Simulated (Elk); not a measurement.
**Core levels of TiRh**

```yaml
crystal:
  lattice:
    - [3.11520, 0.00000, 0.00000]
    - [0.00000, 3.11520, 0.00000]
    - [0.00000, 0.00000, 3.11520]
  atoms:
    - { symbol: Ti, position: [0.50000, 0.50000, 0.50000] }
    - { symbol: Rh, position: [0.00000, 0.00000, 0.00000] }
```

Atoms are numbered in the order listed.

The conventional cell has a = 3.115 Å, b = 3.115 Å, c = 3.115 Å, α = 90.00°, β = 90.00°, γ = 90.00°. Around Ti (atom 1) lie 8 Rh at 2.70 Å. Around Rh (atom 2) lie 8 Ti at 2.70 Å.

Structure from Materials Project entry mp-11563 (possibly hypothetical), not relaxed further.

Spin polarisation is left out, and whether a magnetic state lies lower isn't shown here.

Computed with DFT, PBE, all-electron APW+lo, Dirac cores, scalar-relativistic bands in Elk 11.2.3 with local patches.

Sampling and basis: a Γ-centred 11×11×11 k mesh, Fermi–Dirac smearing of 0.0272 eV, R·Kmax = 8 on the mean sphere radius, lmax = 10, no spin polarisation; no run of a second program bears this one out, and levels, gaps and moments can depend on Elk's basis and start.

Levels are Kohn–Sham eigenvalues in eV below the Fermi level. Cores are solved by the Dirac equation on point nuclei, without Breit or QED terms; the bands are scalar-relativistic. These are initial-state values: measured binding energies are usually larger (except deep s levels of the heaviest atoms), while splittings and shifts carry over better.

Ti1 (sphere radius 2.25 bohr, 20.01 e inside): 1s 4863.0, 2s 532.01, 2p1/2 443.16, 2p3/2 437.39
Rh2 (sphere radius 2.44 bohr, 43.71 e inside): 1s 23023.4, 2s 3334.4, 2p1/2 3086.9, 2p3/2 2942.3, 3s 593.10, 3p1/2 496.26, 3p3/2 471.38, 3d3/2 299.99, 3d5/2 295.08

**Question.** What are the spin–orbit splittings of the core shells of Rh2?

**Answer.** 2p 144.6 eV, 3p 24.9 eV, 3d 4.9 eV.

Shifts from these values (positive: deeper below the Fermi level) under changes of the run:

| change | Ti1 1s (eV) | Ti1 2p3/2 (eV) | Rh2 1s (eV) | Rh2 3d5/2 (eV) |
| --- | --- | --- | --- | --- |
| functional revPBE | +0.61 | +0.02 | +1.03 | -0.03 |
| functional LDA | -13.02 | -0.51 | -30.05 | +0.15 |

Time and hardware: 3 timed runs behind this (inputs of 2 atoms) took 42 to 84 s of wall time each, on one thread of Arm Neoverse N1 (where recorded). Launch command of the longest: `OMP_NUM_THREADS=1 elk`. Some hosts were shared with other jobs.
